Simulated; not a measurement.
Ag under changes of volume

One of the cells (17.048 Å³/atom); the others are scaled copies at fixed shape and fractional positions:

```
Ag
1.0
     0.00000    2.04275    2.04275
     2.04275    0.00000    2.04275
     2.04275    2.04275    0.00000
Ag
1
Direct
  0.00000 0.00000 0.00000
```

* Program: an electronic-structure code
* Functional: r2SCAN
* Potentials or basis: all-electron LAPW, scalar-relativistic
* Cutoff: 240 eV (chosen from the basis error)
* Basis error allowed: 0.001 eV/atom
* k mesh: 11 × 11 × 11
* Occupations: fermi-dirac, width 0.05 eV
* Spin: no spin polarisation

```tsv
volume (Å³/atom)	energy over the lowest point (meV/atom)	pressure (GPa)
16.025	31.66	9.4
16.366	15.28	6.3
16.707	5.10	3.6
17.048	0.23	1.2
17.389	0.00	-0.8
17.730	?	?
18.071	10.82	-4.1
```

Task: What does the run at 17.730 Å³/atom give?

Result: Energy over the lowest point 3.69 meV/atom; pressure -2.5 GPa.

Worked out: A Birch-Murnaghan fit of order 3 (a polynomial in V^(-2/3)) to the other rows has its minimum at 17.24 Å³/atom with B0 = V·E''(V) = 100 GPa and B' = 6.6. It gives 3.71 meV/atom at 17.730 Å³/atom, against the run's 3.69, and -dE/dV = -2.6 GPa, against -2.5.

Energies are extrapolated to zero smearing.

Run times: 7 timed runs behind this (r2SCAN single point) took 4 to 4.4 s of wall time each (median 4.2 s), on one thread of Intel Xeon Platinum 8488C (Sapphire Rapids). Launch command: `dft run input.yaml --threads 1 --pin off --max-ram 3072MiB --backend cpu --events-out ev --progress --plain --runs-dir out`. The hosts were shared, so the times are rough. The program was a development build.
